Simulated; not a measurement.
## ZrC under changes of volume

One of the cells (13.228 Å³/atom); the others are scaled copies at fixed shape and fractional positions:

```xyz
2
Lattice="0.0000 2.3650 2.3650 2.3650 0.0000 2.3650 2.3650 2.3650 0.0000" Properties=species:S:1:pos:R:3 pbc="T T T"
Zr    2.3650    2.3650    2.3650
C     0.0000    0.0000    0.0000
```

- Program: an electronic-structure code
- Functional: r2SCAN
- Potentials or basis: all-electron LAPW, scalar-relativistic
- Cutoff: 254 eV (chosen from the basis error)
- Basis error allowed: 0.001 eV/atom
- k mesh: 10 × 10 × 10
- Occupations: fermi-dirac, width 0.05 eV
- Spin: no spin polarisation

```tsv
volume (Å³/atom)	energy over the lowest point (meV/atom)	pressure (GPa)
12.434	23.83	12.8
12.699	?	?
12.963	0.00	2.0
13.228	0.48	-2.6
13.493	8.19	-6.7
13.757	22.46	-10.5
14.022	42.64	-13.9
```

**Question.** What does the run at 12.699 Å³/atom give?

**Answer.** Energy over the lowest point 7.50 meV/atom; pressure 7.1 GPa.

Worked out: A Birch-Murnaghan fit of order 3 (a polynomial in V^(-2/3)) to the other rows has its minimum at 13.08 Å³/atom with B0 = V·E''(V) = 229 GPa and B' = 3.9. It gives 7.48 meV/atom at 12.699 Å³/atom, against the run's 7.50, and -dE/dV = 7.1 GPa, against 7.1.

Energies are extrapolated to zero smearing.

Run times: 7 timed runs behind this (r2SCAN single point; inputs of 2 atoms) took 13 to 19 s of wall time each (median 15 s), on one thread of AMD EPYC 7R43 (Zen 3). Launch command: `dft run input.yaml --threads 1 --pin off --max-ram 3072MiB --backend cpu --events-out ev --progress --plain --runs-dir out`. The hosts were shared, and the program was a development build.
